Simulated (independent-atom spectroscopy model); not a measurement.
Peak areas are calculated for a homogeneous solid (computed cross sections, dipole angular factors, TPP-2M paths, tabulated binding energies of the elements, no chemical shifts). The TPP-2M gap parameter is set to 0, which shortens the paths if the solid is an insulator. Listed are full shells bound by more than 14 eV, with kinetic energy above 150 eV and area above 1 % of the strongest (a doublet is listed only if both partners pass the cuts on binding and kinetic energy, and then whole if its stronger partner passes 1 %); Auger lines and the 2s levels of N, O and F are left out, and shallow levels are bands in real solids. Conditions: photon energy 1486.7 eV, 90° between source and analyser; density 5.045 g/cm³.

Q: Which composition gives this spectrum?

```tsv
binding energy (eV)	relative intensity
22.7	1.5
48.9	17.3
50.6	12.1
77.5	21.8
79.8	15.2
123.0	24.5
161.3	18.4
172.4	9.0
186.0	7.1
232.3	7.8
532.0	51.4
619.3	92.1
630.8	63.0
726.6	100.0
740.5	68.0
875.0	41.6
931.0	18.4
1003.0	37.8
1071.0	15.7
1072.0	11.8
1211.0	9.4
```

In this model the signal per atom, relative to the largest, is 1.00 for the peak at 726.6, 0.921 for the peak at 619.3, 0.171 for the peak at 532.0.

A. Cs₃IO
B. Cs₂IO₂
C. CsIO₄
D. CsIO₃

A: D. Assignments: 22.7 Cs 5s, 48.9 I 4d5/2, 50.6 I 4d3/2, 77.5 Cs 4d5/2, 79.8 Cs 4d3/2, 123.0 I 4p, 161.3 Cs 4p3/2, 172.4 Cs 4p1/2, 186.0 I 4s, 232.3 Cs 4s, 532.0 O 1s, 619.3 I 3d5/2, 630.8 I 3d3/2, 726.6 Cs 3d5/2, 740.5 Cs 3d3/2, 875.0 I 3p3/2, 931.0 I 3p1/2, 1003.0 Cs 3p3/2, 1071.0 Cs 3p1/2, 1072.0 I 3s, 1211.0 Cs 3s. Intensity over signal per atom gives Cs 100.0/1.00 ≈ 100, I 92.1/0.921 ≈ 100, O 51.4/0.171 ≈ 300, in the ratio 1 : 1 : 3.
